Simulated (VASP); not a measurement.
# Zn: how does this run end? (band structure)

Zn, Im-3m (no. 229), 1 atom in the cell. PBE; PAW potentials Zn (PBE set).

INCAR:
```
ALGO = Damped
EDIFF = 1E-6
ENCUT = 320
GGA = PE
GGA_COMPAT = F
ISMEAR = 2
LASPH = T
LCHARG = F
LREAL = F
LWAVE = F
NBANDS = 20
NELM = 61
PREC = Accurate
SIGMA = 0.1
TIME = 4.0
```

KPOINTS:
```
Automatic mesh
0
Gamma
  13 13 13
  0 0 0
```

KPOINTS_OPT:
```
path GHNGPH,PN
12
line-mode
reciprocal
 0.0000000000  0.0000000000  0.0000000000  G
 0.5000000000 -0.5000000000  0.5000000000  H

 0.5000000000 -0.5000000000  0.5000000000  H
 0.0000000000  0.0000000000  0.5000000000  N

 0.0000000000  0.0000000000  0.5000000000  N
 0.0000000000  0.0000000000  0.0000000000  G

 0.0000000000  0.0000000000  0.0000000000  G
 0.2500000000  0.2500000000  0.2500000000  P

 0.2500000000  0.2500000000  0.2500000000  P
 0.5000000000 -0.5000000000  0.5000000000  H

 0.2500000000  0.2500000000  0.2500000000  P
 0.0000000000  0.0000000000  0.5000000000  N
```

POSCAR:
```
Zn
1.0
   -1.5690370000      1.5690370000      1.5690370000
    1.5690370000     -1.5690370000      1.5690370000
    1.5690370000      1.5690370000     -1.5690370000
Zn
1
Direct
    0.0000000000      0.0000000000      0.0000000000
```

Commands:
```
cat potpaw_PBE.64/Zn/POTCAR > POTCAR
mpirun -np 1 vasp_std > vasp.out
```

## Answer

The electronic loop stops at its limit of 61 steps (NELM) without converging; the working input needs 16.

Cause: damping step far too long. TIME is the step of the damped minimisation (ALGO = Damped), which diverges if the step is too long.

Changes that mend it:
```
- ALGO = Damped
- TIME = 4.0
+ ALGO = Normal
```

The faulty run was also given a lower NELM, to keep it short.

Cost: 3 timed runs behind this (1 unconverged or failed) lasted 4.2 s to 5.2 min of wall time each, on one MPI rank of Intel Xeon 6975P-C (Granite Rapids). Of these: PBE band structure, 4.2 s; PBE relaxation, 5.2 min. The times give a sense of scale, and aren't a controlled comparison. The hosts were shared, so the times are rough.
